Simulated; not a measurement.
**What strain does to ZnCdS2 (P-4m2)**

ZnCdS2 (P-4m2) from a database structure, relaxed with r2SCAN. Space group P-4m2 (No. 115), tetragonal; a = 3.957 Å, c = 5.701 Å in the conventional setting, 22.32 Å³ an atom. Zn is surrounded by 4 S at 2.35 Å; Cd is surrounded by 4 S at 2.53 Å; S is surrounded by 2 Zn at 2.35 Å and 2 Cd at 2.53 Å.

The axes x, y and z are those of this cell:
```
Zn Cd S
1.0
     3.95709    0.00000    0.00000
     0.00000    3.95709    0.00000
     0.00000    0.00000    5.70089
Zn Cd S
1 1 2
Cartesian
  0.0000 0.0000 2.8504
  1.9785 1.9785 0.0000
  1.9785 0.0000 1.5732
  0.0000 1.9785 4.1277
```

Unstrained: The PBE gap is direct at Γ: 1.443 eV. The r2SCAN gap is direct at Γ: 1.928 eV. With HSE06 the gap is 2.550 eV and direct, at Γ. Meshes: PBE 6×6×4, r2SCAN 6×6×4, HSE06 4×4×4. Strains are changes of length per length. After each strain the atoms were relaxed again with r2SCAN within the symmetry that the strain leaves, so tilts or polar shifts that break it weren't tested; points keep the names that they have in the unstrained zone. The values are computed, spin-unpolarised, and not measurements.

Changes of the least gap in eV (an overlap counts as a negative gap):

| strain | volume change (%) | space group | PBE | r2SCAN | HSE06 | energy rise, r2SCAN (meV/atom) |
| --- | --- | --- | --- | --- | --- | --- |
| isotropic +0.88 % on every length | +2.7 | P-4m2 | -0.078 | -0.083 | -0.088 | 3.3 |
| uniaxial -3.38 % along x | -3.4 | Pmm2 | -0.018 | -0.018 | -0.014 | 8.9 |

Isotropic +0.88 % on every length. HSE06: the gap goes from 2.550 to 2.462 eV (-0.088 eV); with r2SCAN the top three valence levels at Γ, grouped 2+1 from the top over 167 meV, become 2+1 over 159 meV. Stress change with r2SCAN, compression positive: xx -1.69, yy -1.69, zz -1.74 GPa. For HSE06, dE_g/d ln V = -3.3 eV over this step.

Uniaxial -3.38 % along x, other directions held. HSE06: the gap goes from 2.550 to 2.536 eV (-0.014 eV); with r2SCAN the top three valence levels at Γ, grouped 2+1 from the top over 167 meV, become 1+1+1 over 326 meV. Stress change with r2SCAN, compression positive: xx +3.87, yy +1.39, zz +2.18 GPa.

The runs are scalar-relativistic, without spin-orbit coupling.

The meshes of the hybrids are coarse, so their gaps aren't converged to the digits shown.

The splittings at Γ are without spin-orbit coupling, which regroups them where it is of like size or larger.

Wall-clock times with 4 atoms in the input: PBE single point (3 runs), 4.4 to 5.5 s each; r2SCAN single point (3 runs), 9.5 to 15 s each; HSE06 single point (3 runs), 80 to 88 s each. They ran on 4 threads of Arm Neoverse N1. Launch command of the longest: `dft run input.yaml --threads 4 --pin off --max-ram 3686MiB --backend cpu --events-out ev --progress --plain --runs-dir out`. The times give a sense of scale, and aren't a controlled comparison. The hosts were shared, so the times are rough. The program was a development build.
